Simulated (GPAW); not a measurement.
Crystal: MnPt3.

```
CELL_PARAMETERS angstrom
3.90000 0.00000 0.00000
0.00000 3.90000 0.00000
0.00000 0.00000 3.90000
ATOMIC_POSITIONS crystal
Pt 0.50000 0.50000 0.00000
Pt 0.50000 0.00000 0.50000
Pt 0.00000 0.50000 0.50000
Mn 0.00000 0.00000 0.00000
```

| Quantity | Value |
| --- | --- |
| Program | GPAW 26.7.0 |
| Task | relaxation of cell and atoms |
| Functional | PBEsol |
| Potentials or basis | PAW data sets generated in the run's folder for this functional |
| Cutoff | 600 eV |
| Basis | pw |
| k mesh | 5 × 5 × 5 |
| Occupations | fermi-dirac, width 0.05 eV |
| Spin | collinear spin, ferromagnetic start |
| Starting moments | [0.0, 0.0, 0.0, 4.0] μB |

At the start: pressure -4.5 GPa; volume 14.83 Å³/atom.

**Question.** How do energy, volume and symmetry change on relaxing?

**Answer.** Over 3 steps the energy falls by 4.4 meV/atom and the volume is 14.52 Å³/atom (-2.1 %); space group Pm-3m (No. 221, to 0.05 Å); moment 4.08 μB per cell.

The path:
| step | energy change (eV) | largest force (eV/Å) | pressure (GPa) | volume (Å³) |
| --- | --- | --- | --- | --- |
| 1 | 0.0000 | 0.0000 | -4.53 | 59.32 |
| 2 | -0.0068 | 0.0000 | -3.57 | 59.05 |
| 3 | -0.0175 | 0.0000 | 0.16 | 58.10 |

Final structure:
```
Pt Mn
1.0
     3.87299    0.00000    0.00000
     0.00000    3.87299    0.00000
     0.00000    0.00000    3.87299
Pt Mn
3 1
Direct
  0.50000 0.50000 0.00000
  0.50000 0.00000 0.50000
  0.00000 0.50000 0.50000
  0.00000 0.00000 0.00000
```

Caveat: each step starts from the last one's moments, so a moment once lost doesn't come back; the real-space grid changes only in steps as the cell moves.

The PBEsol cell relaxation behind this (4 atoms in its input) took 2.5 min on one thread of Intel Xeon Platinum 8488C (Sapphire Rapids). The host was shared, so the time is rough.
